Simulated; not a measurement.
Crystal: Ta2Se.

```xyz
6
Lattice="3.3750 0.0000 0.0000 0.0000 3.3750 0.0000 0.0000 0.0000 9.8320" Properties=species:S:1:pos:R:3 pbc="T T T"
Ta    0.0000    1.6875    9.0690
Ta    1.6875    0.0000    0.7630
Ta    0.0000    1.6875    2.4059
Ta    1.6875    0.0000    7.4261
Se    0.0000    1.6875    6.2286
Se    1.6875    0.0000    3.6034
```

Base run:

```yaml
Program: an electronic-structure code
Functional: LDA
Potentials_or_basis: built-in PAW
Cutoff: "420 eV (not typed: the program's choice for these potentials)"
k_mesh: 8 × 8 × 3
Occupations: fermi-dirac, width 0.05 eV
Spin: no spin polarisation
```

Its results: band gap on the k mesh none (metal or under the smearing width); pressure -6.7 GPa; largest force 0.312 eV/Å.

**Question.** The run is repeated on the same cell with these changes: functional from LDA to r2SCAN; cutoff from 420 eV (not typed: the program's choice for these potentials) to 500 eV (not typed: the program's choice for these potentials). What comes out?

**Answer.** Band gap on the k mesh none (metal or under the smearing width); pressure 0.7 GPa; largest force 0.154 eV/Å.

Caveats: spin-orbit coupling is left out, which moves the levels of the heavy elements; the PAW data sets come from PBE, with cores solved anew for the run's functional, which leaves a small shift of forces and pressure.

Wall time of the runs with 6 atoms in the input: LDA band structure, 37 s; r2SCAN band structure, 48 s. They ran on 2 threads of Intel Xeon at 2.5 GHz (Skylake/Cascade Lake). Each time covers all that its run computed. The hosts were shared, so the times are rough. The program was a development build.
